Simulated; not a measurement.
A run of the program:

The input input.yaml:

```yaml
crystal:
  lattice:
    - [3.914, 0.0, 0.0]
    - [0.0, 3.914, 0.0]
    - [0.0, 0.0, 5.933]
  atoms:
    - { symbol: Ge, position: [0.0, 0.5, 0.72] }
    - { symbol: Ge, position: [0.5, 0.0, 0.28] }
    - { symbol: Mn, position: [0.5, 0.5, 0.0], spin: 5.5 }
    - { symbol: Mn, position: [0.0, 0.0, 0.0], spin: 5.5 }
    - { symbol: Al, position: [0.0, 0.5, 0.273] }
    - { symbol: Al, position: [0.5, 0.0, 0.727] }
hamiltonian:
  xc: pbesol
  pseudopotentials: { kind: paw }
magnetization:
  spin_polarized: true
kpoints:
  mp_grid: { grid: [7, 7, 5] }
scf:
  occupations: { method: fermi_dirac, width: 0.05 }
output:
  forces: true
  stress: true
  eigenvalues: true
```

Potentials or basis: built-in PAW.

Run with:

```sh
$ dft run input.yaml --threads 2 --pin off --max-ram 5632MiB --backend cpu --events-out ev --progress --plain --runs-dir out
```

Hardware: 2 threads of Arm Neoverse V1, on a shared host.

**Question.** Estimate the wall time of this run.

**Answer.** Run time: 12 s on 2 threads of Arm Neoverse V1, on a shared host, peak memory 0.51 GiB. Counts: scf iterations 13, plane waves 1787, k points 30, bands 45.
